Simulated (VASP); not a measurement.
**GaSe: band structure with PBE**

Crystal: GaSe.

```
Se Ga
1.0
     3.74200    0.00000    0.00000
    -1.87100    3.24067    0.00000
     0.00000    0.00000   15.91900
Se Ga
4 4
Direct
  0.66667 0.33333 0.40000
  0.33333 0.66667 0.90000
  0.66667 0.33333 0.10000
  0.33333 0.66667 0.60000
  0.66667 0.33333 0.82300
  0.33333 0.66667 0.32300
  0.66667 0.33333 0.67700
  0.33333 0.66667 0.17700
```

| Quantity | Value |
| --- | --- |
| Program | VASP 6.6.1 |
| Task | band structure |
| Functional | PBE |
| Potentials or basis | VASP PAW PBE potentials, release 64 (Se, Ga_d) |
| Cutoff | 520 eV |
| k mesh | 6 × 6 × 2 |
| Occupations | fermi-dirac, width 0.05 eV |
| Spin | no spin polarisation |
| Further INCAR settings | ALGO = Fast; EDIFF = 1e-07; NBANDS = 48 |

| Property | Result |
| --- | --- |
| Pressure | 3.2 GPa |
| Largest force | 1.230 eV/Å |
| Band gap on the k mesh | 1.20 eV, direct |
| Band gap along the path | 1.20 eV, direct |

Forces on the atoms (eV/Å):
```
Se   0.000  0.000 -0.232
Se   0.000  0.000 -0.232
Se   0.000  0.000  0.232
Se   0.000  0.000  0.232
Ga   0.000  0.000  1.230
Ga   0.000  0.000  1.230
Ga   0.000  0.000 -1.230
Ga   0.000  0.000 -1.230
```

Stress tensor (GPa, compression positive):
```
2.26 0.00 0.00
0.00 2.26 0.00
0.00 0.00 4.99
```

Levels at the corners of the path, in eV from the valence-band top:
| point | band 35 | band 36 | band 37 | band 38 | band 39 | band 40 | band 41 | band 42 |
| --- | --- | --- | --- | --- | --- | --- | --- | --- |
| Γ | -1.05 | -0.91 | -0.91 | 0.00 | 1.20 | 2.22 | 2.49 | 2.57 |
| M | -2.31 | -2.13 | -2.08 | -1.92 | 1.24 | 1.30 | 1.92 | 2.09 |
| M | -2.31 | -2.13 | -2.08 | -1.92 | 1.24 | 1.30 | 1.92 | 2.09 |
| K | -2.32 | -2.32 | -2.16 | -2.16 | 1.34 | 1.95 | 2.85 | 2.85 |
| K | -2.32 | -2.32 | -2.16 | -2.16 | 1.34 | 1.95 | 2.85 | 2.85 |
| Γ | -1.05 | -0.91 | -0.91 | 0.00 | 1.20 | 2.22 | 2.49 | 2.57 |
| Γ | -1.05 | -0.91 | -0.91 | 0.00 | 1.20 | 2.22 | 2.49 | 2.57 |
| A | -0.95 | -0.95 | -0.87 | -0.87 | 1.83 | 1.83 | 2.53 | 2.53 |
| A | -0.95 | -0.95 | -0.87 | -0.87 | 1.83 | 1.83 | 2.53 | 2.53 |
| L | -2.20 | -2.20 | -2.16 | -2.16 | 1.52 | 1.52 | 1.73 | 1.73 |
| L | -2.20 | -2.20 | -2.16 | -2.16 | 1.52 | 1.52 | 1.73 | 1.73 |
| H | -2.70 | -2.70 | -1.91 | -1.91 | 1.60 | 1.60 | 2.64 | 2.64 |
| H | -2.70 | -2.70 | -1.91 | -1.91 | 1.60 | 1.60 | 2.64 | 2.64 |
| A | -0.95 | -0.95 | -0.87 | -0.87 | 1.83 | 1.83 | 2.53 | 2.53 |
| L | -2.20 | -2.20 | -2.16 | -2.16 | 1.52 | 1.52 | 1.73 | 1.73 |
| M | -2.31 | -2.13 | -2.08 | -1.92 | 1.24 | 1.30 | 1.92 | 2.09 |
| K | -2.32 | -2.32 | -2.16 | -2.16 | 1.34 | 1.95 | 2.85 | 2.85 |
| H | -2.70 | -2.70 | -1.91 | -1.91 | 1.60 | 1.60 | 2.64 | 2.64 |

Run time: 12 min on 1 thread of AMD EPYC 9R45 96-Core Processor (Zen 5), with other jobs on the host, peak memory 0.38 GiB.

Caveat: this functional lacks dispersion, which binds the layers, so the pressure and a relaxed spacing across them are unreliable; forces of over 1 eV/Å show positions far from the minimum, so gaps and moduli don't describe the material at rest.
